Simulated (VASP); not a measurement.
A run of VASP 6.6.1 is set up as follows.

The input INCAR:

```
SYSTEM = Sb2Ru
PREC = Accurate ; ENCUT = 600
EDIFF = 1E-7 ; ISMEAR = 1
SIGMA = 0.1 ; LREAL = .FALSE.
LASPH = .TRUE. ; NELM = 80
ALGO = Normal ; ISIF = 3
LWAVE = .FALSE. ; LCHARG = .FALSE.
GGA = CA ; IBRION = 2
NSW = 90 ; EDIFFG = -0.005
KPAR = 2
```

KPOINTS

```
Automatic mesh
0
G
  6 6 12
  0 0 0
```

File POSCAR:

```
Sb2Ru                                   
1.0
    5.9232342936      0.0000000000      0.0000000000
   -0.0000000000      6.6237964080      0.0000000000
    0.0000000000      0.0000000000      3.1591973909
  Sb              Ru            
     4     2
Direct
     0.1825832104301395    0.3572409354192725    0.0000000000000000
     0.8174167895698604    0.6427590645807276    0.0000000000000000
     0.6825832104301396    0.1427590645807274    0.5000000000000000
     0.3174167895698604    0.8572409354192724    0.5000000000000000
     0.0000000000000000    0.0000000000000000    0.0000000000000000
     0.5000000000000000    0.5000000000000000    0.5000000000000000
```

Potentials or basis: VASP PAW LDA potentials, release 64 (Sb, Ru_pv).

Command:

```sh
$ cat potpaw_LDA.64/Sb/POTCAR potpaw_LDA.64/Ru_pv/POTCAR > POTCAR
$ mpirun -np 2 vasp_std > vasp.out
```

(1) What does it give for the relaxed cell?

(2) Estimate the relaxed volume.

(3) Estimate the band gap on the k mesh.

(4) Predict the space group after relaxing (to 0.05 Å).

Answers

(1) a = 5.922 Å, b = 6.622 Å, c = 3.160 Å, α = 90.00°, β = 90.00°, γ = 90.00°.

(2) 20.65 Å³/atom.

(3) none (metal or under the smearing width).

(4) Pnnm (No. 58).

The LDA cell relaxation behind this (6 atoms in its input) took 3.9 min on 2 MPI ranks of Intel Xeon Platinum 8488C (Sapphire Rapids). The host was shared with other jobs.
